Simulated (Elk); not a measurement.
## GdSn₃ (Pm-3m): Fourier components of the computed spin density

```yaml
crystal:
  lattice:
    - [4.67000, 0.00000, 0.00000]
    - [0.00000, 4.67000, 0.00000]
    - [0.00000, 0.00000, 4.67000]
  atoms:
    - { symbol: Gd, position: [0.00000, 0.00000, 0.00000] }
    - { symbol: Sn, position: [0.00000, 0.50000, 0.50000] }
    - { symbol: Sn, position: [0.50000, 0.00000, 0.50000] }
    - { symbol: Sn, position: [0.50000, 0.50000, 0.00000] }
```

Geometry: a structure as deposited in COD; nothing is relaxed.

Functional, mesh and filling: LDA, 6×6×6 k mesh, Fermi–Dirac smearing of 0.08 eV. Elk is version 11.2.3 with local patches, all-electron APW+lo. Site moments are integrated in spheres about the atoms. Seed fields start moments on Gd1↑. DFT+U: U = 3.5 eV, J = 0.5 eV on Gd f.

Site moments (μB): Gd1 7.03, Sn2 -0.01, Sn3 -0.01, Sn4 -0.01. Cell moment 7.06 μB.

F_M is the Fourier component of the spin density over the cell (no orbital part, no thermal factor), F_c that of the electron density; indices refer to the reciprocal vectors of the cell shown.

```tsv
h k l	equivalent reflections	sin θ/λ (1/Å)	size of F_M (μB/cell)	size of F_c (e/cell)
0 0 0	1	0.000	7.065	214.00
1 0 0	6	0.107	6.528	13.11
0 -1 -1	12	0.151	6.017	12.57
-1 -1 -1	8	0.185	5.561	176.89
0 2 0	6	0.214	5.162	169.68
-1 -2 0	24	0.239	4.814	?
1 -1 -2	24	0.262	4.508	11.71
0 -2 2	12	0.303	3.973	149.55
-1 2 -2	24	0.321	3.734	10.93
-3 0 0	6	0.321	3.725	10.93
0 -1 3	24	0.339	3.505	10.72
-3 1 1	24	0.355	3.304	138.71
-2 -2 2	8	0.371	3.120	135.68
3 0 -2	24	0.386	2.941	10.26
-1 -2 3	48	0.401	2.779	?
0 0 4	6	0.428	2.479	?
-1 0 4	24	0.441	2.350	9.79
-3 -2 2	24	0.441	2.356	9.80
1 -1 -4	24	0.454	2.229	9.67
-3 -3 0	12	0.454	2.233	9.70
1 3 -3	24	0.467	2.115	118.84
4 0 -2	24	0.479	2.004	116.95
4 2 1	48	0.491	1.904	9.39
-3 -3 -2	24	0.502	1.810	9.30
-2 2 -4	24	0.525	1.631	110.32
0 -3 -4	24	0.535	1.553	9.01
```

Task: What belongs in the row "-1 -2 3", column "size of F_c (e/cell)"?

Result: 10.14.

Task: Fill in "size of F_c (e/cell)" for the row "0 0 4".

Result: 125.16.

Task: What belongs in the row "-1 -2 0", column "size of F_c (e/cell)"?

Result: 11.89.

Task: One atom carries nearly all of the moment. What form factor |F_M|/|F_M(000)| does (1 0 0) give?

Result: 0.92 at sin θ/λ = 0.107 1/Å.

Elk makes no search for lower states. Spin–orbit coupling is left out although heavy atoms are present. With open f shells a run can end in a state that isn't the lowest. These are results for the start and cell typed. The real compound can order otherwise, in a larger cell, or not at all, since semilocal functionals at zero temperature often overstate magnetism.

Cost: the Elk run behind this (4 atoms in its input) took 3.4 min (wall time) on 2 threads of Arm Neoverse V1. The command was `OMP_NUM_THREADS=2 elk`. The host was shared with other jobs, which can slow a run.
